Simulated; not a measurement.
**Relaxing VRu**

Computed with DFT PBEsol, scalar-relativistic, plane waves, PAW. Run with 420 eV cutoff, 14×14×14 k-mesh, Gaussian smearing of 0.10 eV, collinear spin.

What was changed in TaRu: Ta → V on all its sites, cell and atoms relaxed.

Command:

```bash
dft run input.yaml --threads 1 --pin off --max-ram 2560MiB --backend cpu --events-out ev --progress --plain --runs-dir out
```

Input:

```yaml
crystal:
  lattice:
    - [2.9698742791, 0.0, 0.0]
    - [0.0, 2.9698742791, 0.0]
    - [0.0, 0.0, 2.9698742791]
  atoms:
    - { symbol: V, position: [0.5, 0.5, 0.5], spin: 0.15 }
    - { symbol: Ru, position: [0.0, 0.0, 0.0] }
basis:
  ecutwfc: 420
kpoints:
  mp_grid: { grid: [14, 14, 14] }
hamiltonian:
  xc: pbesol
scf:
  occupations: { method: gaussian, width: 0.1 }
output:
  forces: true
  stress: true
  eigenvalues: true
  populations: true
magnetization:
  spin_polarized: true
relax:
  adjacent_minimum: "off"
  f_tol: 0.01
  max_steps: 60
  cell: { stress_tol: 0.1 }
```

F is the free energy. Steps run on the plane waves of an earlier cell, but the last one, and at times one on the way, on a freshly chosen basis, so a repeated geometry can differ a little in energy.

Steps:

```csv
step,F − F(1) (eV),largest force component (eV/Å),V (Å³/atom),P (GPa)
1,0.0000,0.000,13.097,0.36
2,0.0000,0.000,13.122,-0.16
3,0.0000,0.000,13.115,0.00
4,0.0000,0.000,13.115,0.00
```

Relaxed structure:

```cif
data_structure
_symmetry_space_group_name_H-M 'P 1'
_symmetry_Int_Tables_number 1
_cell_length_a 2.9712
_cell_length_b 2.9712
_cell_length_c 2.9712
_cell_angle_alpha 90.000
_cell_angle_beta 90.000
_cell_angle_gamma 90.000
_cell_volume 26.23
loop_
_atom_site_label
_atom_site_type_symbol
_atom_site_fract_x
_atom_site_fract_y
_atom_site_fract_z
_atom_site_occupancy
V1 V 0.50000 0.50000 0.50000 1
Ru1 Ru 0.00000 0.00000 0.00000 1
```

Symmetry: Pm-3m, No. 221, cubic system. Conventional cell: a = 2.971 Å, b = 2.971 Å, c = 2.971 Å, α = 90.00°, β = 90.00°, γ = 90.00°. Around V (site symmetry m-3m) lie 8 Ru at 2.57 Å. Around Ru (site symmetry m-3m) lie 8 V at 2.57 Å.

The run converged. It took 25 s on 1 thread of Intel(R) Xeon(R) 6975P-C (Granite Rapids), with other jobs on the host, peak memory 0.48 GiB.